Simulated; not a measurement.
**CsH: frozen-core PAW against all-electron methods**

```xyz
2
Lattice="0.0000 3.1242 3.1880 3.1242 0.0000 3.1880 3.1242 3.1242 0.0000" Properties=species:S:1:pos:R:3 pbc="T T T"
Cs    0.0000    0.0000    0.0000
H     3.1242    3.1242    3.1880
```

Atom numbers follow the list: Cs1, H2.

The cell is COD entry 9008622, as deposited and not checked against the literature; nothing was relaxed. The listed cell was then made from it by scaling, straining or moving an atom.

Spin–orbit coupling is left out, though it moves levels of the heavy atoms by tenths of an eV or more.

Methods: DFT, PBEsol, PAW with the program's default frozen-core files, scalar-relativistic; DFT, PBEsol, all-electron PAW with datasets made for the crystal, scalar-relativistic; DFT, PBEsol, all-electron LAPW, scalar-relativistic.

For PAW: a Γ-centred 8×8×8 k mesh, Fermi–Dirac smearing of 0.03 eV, cutoff 420 eV, no spin polarisation; the PAW files were made with PBE, and the program remakes their frozen cores for this functional. The crystal-made all-electron datasets (AE datasets) take a cutoff of 180 eV at this cell. LAPW targets a basis error of 0.5 meV/atom. The runs share mesh, smearing and spin set-up. Plane-wave (PAW) pressures include the program's estimate of the Pulay term.

Stress and pressure are positive in compression.

The change that made this cell: equal xx and yy strain of -2 %.

Spin–orbit coupling is left out, which moves gradients at and beside heavy atoms by some per cent and at worst by a factor of two.

```json
{"quantity": "pressure (GPa)", "PAW": "-0.16", "AE datasets": "-0.16", "LAPW": "-0.16"}
{"quantity": "stress xx (GPa)", "PAW": "-0.01", "AE datasets": "-0.01", "LAPW": "-0.01"}
{"quantity": "stress zz (GPa)", "PAW": "-0.45", "AE datasets": "-0.45", "LAPW": "-0.45"}
{"quantity": "band gap (eV)", "PAW": "2.089", "AE datasets": "2.089", "LAPW": "2.089"}
{"quantity": "field gradient Vzz at Cs1 (10²¹ V/m²)", "PAW": "1.43", "AE datasets": "1.44", "LAPW": "–"}
```

Timing: 3 timed runs behind this (inputs of 2 atoms) took 2.4 to 3.8 s of wall time each, on one thread of Intel Xeon 6975P-C (Granite Rapids). Launch command: `dft run input.yaml --threads 1 --pin off --max-ram 3072MiB --backend cpu --events-out ev --progress --plain --runs-dir out`. The hosts were shared, and the program was a development build.
